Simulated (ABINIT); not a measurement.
Crystal: MoSe2.

```
Mo Se
1.0
     1.66007    0.95844    6.85979
    -1.66007    0.95844    6.85979
     0.00000   -1.91688    6.85979
Mo Se
1 2
Direct
  0.66676 0.66676 0.66676
  0.25306 0.25306 0.25306
  0.41384 0.41384 0.41384
```

Measurements of this composition are mostly on another form, of space group No. 194.

Base run:

```yaml
Program: ABINIT 10.8.3 (patched build)
Functional: PBE
Potentials_or_basis: JTH PAW PBE v2.0
Cutoff: 408 eV
k_mesh: 9 × 9 × 9
Occupations: fermi-dirac, width 0.05 eV
Spin: no spin polarisation
```

Its results: band gap on the k mesh 1.18 eV, indirect (least direct gap 1.43 eV); pressure 1.5 GPa; largest force 0.248 eV/Å.

The run is repeated on the same cell with these changes: functional from PBE to PBEsol. What comes out?

Band gap on the k mesh 1.17 eV, indirect (least direct gap 1.43 eV); pressure -2.6 GPa; largest force 0.084 eV/Å.

PBEsol binds more tightly than PBE, so the same cell stands under less pressure.

Caveats: an odd mesh through Γ misses points on the zone boundary, where band edges often lie (some runs); the PAW data sets were made with another functional, which shifts forces and pressure a little (some runs).

Wall time of the runs with 3 atoms in the input: PBE single point, 3.4 min; PBEsol band structure, 3.9 min. They ran on one thread of Arm Neoverse V1. Launch command: `abinit run.abi > log 2>&1`. The times give a sense of scale, and aren't a controlled comparison. The hosts were shared, so the times are rough.
